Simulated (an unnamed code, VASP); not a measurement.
**GaSe: VASP beside the unnamed code**

```
Ga Se
1.0
     1.80353    1.04127    8.84154
    -1.80353    1.04127    8.84154
     0.00000   -2.08254    8.84154
Ga Se
2 2
Cartesian
  0.0000 0.0000 25.2549
  0.0000 0.0000 1.5328
  0.0000 0.0000 6.5461
  0.0000 0.0000 10.8562
```

Alike in both runs: task single point; functional PBE; k mesh 9 × 9 × 9; occupations gaussian, width 0.02 eV; no spin polarisation.

|  | VASP | unnamed code |
| --- | --- | --- |
| version | VASP 6.6.1 | unnamed code |
| potentials or method | VASP PAW PBE potentials, release 64 (Ga_d, Se) | scalar-relativistic, plane waves, PAW |
| plane-wave cutoff (eV) | 520 | 420 |
| valence electrons in the cell | 38 | 58 |

VASP gave:

```
gap on the k mesh at the Fermi level (eV)       : 0.11
least direct gap on the mesh (eV)               : 1.15
pressure (GPa)                                  : 20.7
largest component of the traceless stress (GPa) : 17.49
rms of the force components (eV/Å)              : 2.352
```

**Question.** Estimate the unnamed code's values.

**Answer.** gap on the k mesh at the Fermi level (eV): 0.15; least direct gap on the mesh (eV): 1.18; pressure (GPa): 20.5; largest component of the traceless stress (GPa): 17.44; rms of the force components (eV/Å): 2.348.

Atom by atom the forces differ by 0.015 eV/Å (rms over components). The two sets of potentials don't hold the same shells in valence.

Caveats: so large a pressure means that the cell lies far from this level's equilibrium, or that cutoff or potentials fall short (VASP); an odd mesh through Γ misses points on the zone boundary, where band edges often lie; forces of over 1 eV/Å show positions far from the minimum, so gaps and moduli don't describe the material at rest.

Time and hardware:

|  | VASP | unnamed code |
| --- | --- | --- |
| wall time | not given | 43 s |
| run on | 1 core | 1 thread |
| processor | Intel Xeon Platinum 8259CL (Skylake/Cascade Lake) | not recorded |
| launch command | `mpirun -np 1 vasp_std > vasp.out` | `dft run input.yaml --threads 1 --pin off --max-ram 1331MiB --backend cpu --events-out ev --progress --plain --runs-dir out` |

Each time is that of a single run on a shared host, so it is rough. A time includes anything else that the run computed. The unnamed code was a development build. These times show the scale of the cost.
